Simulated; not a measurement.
## Elastic constants of CsCdF$_{3}$: input and output

Level of theory: DFT PBEsol, scalar-relativistic, plane waves, PAW.

Launched with:
```bash
dft run input.yaml --threads 2 --pin off --max-ram 7168MiB --backend cpu --events-out ev --progress --plain --runs-dir out
```

Input (bare energies are in eV):
```yaml
crystal:
  lattice:
    - [4.4615632378, 0.0, 0.0]
    - [0.0, 4.4615632378, 0.0]
    - [0.0, 0.0, 4.4615632378]
  atoms:
    - { symbol: Cs, position: [0.0, 0.0, 0.0] }
    - { symbol: Cd, position: [0.5, 0.5, 0.5] }
    - { symbol: F, position: [0.0, 0.5, 0.5] }
    - { symbol: F, position: [0.5, 0.0, 0.5] }
    - { symbol: F, position: [0.5, 0.5, 0.0] }
basis:
  ecutwfc: 420
kpoints:
  mp_grid: { grid: [6, 6, 6] }
hamiltonian:
  xc: pbesol
scf:
  occupations: { method: fixed }
output:
  forces: true
  stress: true
  eigenvalues: true
elastic:
  mode: relaxed_ion
  stencil: two_point
```

From the output:
```
--- Elastic constants: 2 strain directions × 2 members + reference (group order 48) ---
  dense FFT box of the reference and of every strained cell: 30×30×30
  strains applied: 11, 23; error gains: componentwise 1.00 (the most a stress slope's error grows in a printed constant), spectral 1.73 (1 for all six strains in a standard setting)
  C = ∂σ_k/∂η_j (tension-positive GPa; Voigt order 11 22 33 23 13 12):
       109.811     38.534     38.534     -0.000     -0.000     -0.000
        38.534    109.811     38.534     -0.000     -0.000     -0.000
        38.534     38.534    109.811     -0.000     -0.000     -0.000
         0.000      0.000     -0.000     21.157      0.000     -0.000
         0.000      0.000     -0.000     -0.000     21.157      0.000
         0.000     -0.000      0.000     -0.000     -0.000     21.157
  reference stress σ⁰ (GPa):      0.002      0.002      0.002      0.000     -0.000     -0.000
  C* (energy form; C + prestress term) asymmetry max|C*_kj − C*_jk| = 7.105e-15 GPa — a small one proves nothing (zero by symmetry where the batch's group is 432, −43m or m−3m); a large one is finite-difference/SCF noise where every solve ...
  moduli (Voigt/Reuss/Hill, GPa): K = 62.29/62.29/62.29   G = 26.95/25.26/26.11   E = 68.72   ν = 0.316
  mechanically stable: yes (min eigenvalue of sym C = 21.16 GPa)
  strain η (Voigt 11):  stress-route row diagonal C_11 = 109.81 GPa, energy-path curvature d²(F+E_count+ΔE)/dδ²/Ω₀ = 111.41 GPa
         δ    σ_11 (GPa) F (eV) n_scf n_hpsi n_pw
    -2.000e-3      -0.2205      -16175.0388513      10   25597   1755   relax 0 steps, max|allowed force component| 7.23e-29 eV/Å
     2.000e-3       0.2187      -16175.0389875       9   23083   1759   relax 0 steps, max|allowed force component| 8.61e-29 eV/Å
  strain η (Voigt 23):  stress-route row diagonal C_44 = 21.16 GPa, energy-path curvature d²(F+E_count+ΔE)/dδ²/Ω₀ = 22.22 GPa
         δ    σ_23 (GPa) F (eV) n_scf n_hpsi n_pw
    -2.000e-3      -0.0423      -16175.0390279      10   33610   1755   relax 0 steps, max|allowed force component| 4.69e-28 eV/Å
     2.000e-3       0.0423      -16175.0390279      10   29930   1755   relax 0 steps, max|allowed force component| 2.04e-28 eV/Å
```

It took 18 s on 2 threads of AMD EPYC 7R43 64-Core Processor (Zen 3), on a shared host, peak memory 0.5 GiB.